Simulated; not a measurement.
# V2InC: what symmetry allows forces and stress to be

```yaml
crystal:
  lattice:
    - [2.91103, 0.00000, 0.00000]
    - [-1.45552, 2.52103, 0.00000]
    - [0.00000, 0.00000, 12.88053]
  atoms:
    - { symbol: V, position: [0.33333, 0.66667, 0.07247] }
    - { symbol: V, position: [0.33333, 0.66667, 0.42753] }
    - { symbol: V, position: [0.66667, 0.33333, 0.55638] }
    - { symbol: V, position: [0.66667, 0.33333, 0.94362] }
    - { symbol: In, position: [0.33333, 0.66667, 0.75000] }
    - { symbol: In, position: [0.66667, 0.33333, 0.25000] }
    - { symbol: C, position: [0.00000, 0.00000, 0.99981] }
    - { symbol: C, position: [0.00000, 0.00000, 0.50019] }
```

Computed with DFT PBE, scalar-relativistic, plane waves, PAW.

Settings: cutoff 420 eV, Γ-centred mesh 12×12×4 on the computed 8-atom cell, Gaussian smearing of 0.10 eV; no spin polarisation.

This distorted cell has space group P-6m2, with 12 operations.

**Question.** Without a calculation: in which directions can each atom feel a force?

**Answer.** A force must be left unchanged by every operation that keeps its atom in place, so it lies in the space that those operations leave fixed. Atoms that the group maps onto each other feel forces of one size.
```tsv
atom	site symmetry	operations at the site	equivalent to atom	allowed force (Cartesian)
V1	3m.	6	1	along (0.00, 0.00, 1.00)
V2	3m.	6	1	along (0.00, 0.00, 1.00)
V3	3m.	6	3	along (0.00, 0.00, 1.00)
V4	3m.	6	3	along (0.00, 0.00, 1.00)
In5	-6m2	12	5	none
In6	-6m2	12	6	none
C7	3m.	6	7	along (0.00, 0.00, 1.00)
C8	3m.	6	7	along (0.00, 0.00, 1.00)
```

That leaves 3 independent force components of 24. A relaxation in this cell that keeps the symmetry moves the atoms in these directions alone.

**Question.** And the stress tensor?

**Answer.** It must be invariant under the point group, which leaves 2 independent components: yz, xz, xy vanish; xx = yy.

**Question.** Do the computed values obey this?

**Answer.** Yes. Forces (eV/Å):
```
V1   0.000  0.000  4.913
V2   0.000  0.000 -4.913
V3   0.000  0.000  7.929
V4   0.000  0.000 -7.929
In5  0.000  0.000  0.000
In6  0.000  0.000  0.000
C7   0.000  0.000  2.260
C8   0.000  0.000 -2.260
```

Stress (GPa, compression positive, xx yy zz yz xz xy): 59.28 59.28 44.14 0.00 0.00 0.00. The program imposes the same operations on density, forces and stress, so this confirms the analysis and is no independent test of the calculation.

Cost: 1 run of about 0.62 core-minutes, on Intel Xeon Processor @ 2.70GHz (shared hosts).